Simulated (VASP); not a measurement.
Crystal: NbRh.

```xyz
4
Lattice="4.5100 0.0000 0.0000 0.0000 2.8130 0.0000 0.0000 0.0000 4.8080" Properties=species:S:1:pos:R:3 pbc="T T T"
Rh    3.3825    1.4065    1.5770
Rh    1.1275    1.4065    3.2310
Nb    3.3825    0.0000    3.9329
Nb    1.1275    0.0000    0.8751
```

| Property | Result |
| --- | --- |
| Program | VASP 6.6.1 |
| Task | relaxation of cell and atoms |
| Functional | PBE |
| Potentials or basis | VASP PAW PBE potentials, release 64 (Rh_pv, Nb_sv) |
| Cutoff | 600 eV |
| k mesh | 5 × 7 × 5 |
| Occupations | fermi-dirac, width 0.05 eV |
| Spin | no spin polarisation |

At the start: pressure 10.0 GPa; volume 15.25 Å³/atom.

Task: How do energy, volume and symmetry change on relaxing?

Result: Over 13 steps the energy falls by 42.9 meV/atom and the volume is 15.94 Å³/atom (+4.5 %); space group Pmma (No. 51, to 0.05 Å).

Step by step:
| step | energy change (eV) | largest force (eV/Å) | pressure (GPa) | volume (Å³) |
| --- | --- | --- | --- | --- |
| 1 | 0.0000 | 0.7370 | 10.00 | 61.00 |
| 2 | 0.2052 | 0.4264 | -16.45 | 69.78 |
| 3 | -0.1086 | 0.5160 | -1.66 | 64.07 |
| 4 | -0.1087 | 0.5215 | -1.32 | 63.97 |
| 5 | -0.1460 | 0.2817 | -0.19 | 63.69 |
| 6 | -0.1516 | 0.2048 | 0.59 | 63.53 |
| 7 | -0.1666 | 0.1303 | -0.64 | 63.93 |
| 8 | -0.1689 | 0.0888 | -1.31 | 64.15 |
| 9 | -0.1650 | 0.0492 | 2.52 | 63.10 |
| 10 | -0.1712 | 0.0443 | 0.06 | 63.75 |
| 11 | -0.1712 | 0.0413 | 0.15 | 63.74 |
| 12 | -0.1717 | 0.0103 | 0.09 | 63.76 |
| 13 | -0.1717 | 0.0043 | 0.06 | 63.77 |

Final structure:
```
Rh Nb
1.0
     4.59068    0.00000    0.00000
     0.00000    2.83492    0.00000
     0.00000    0.00000    4.90023
Rh Nb
2 2
Direct
  0.75000 0.50000 0.31161
  0.25000 0.50000 0.68839
  0.75000 0.00000 0.80236
  0.25000 0.00000 0.19764
```

Timing: the PBE cell relaxation behind this (4 atoms in its input) took 18 min on one MPI rank of AMD EPYC 9R45 (Zen 5). Launch command: `mpirun -np 1 vasp_std > vasp.out`. The host was shared with other jobs.
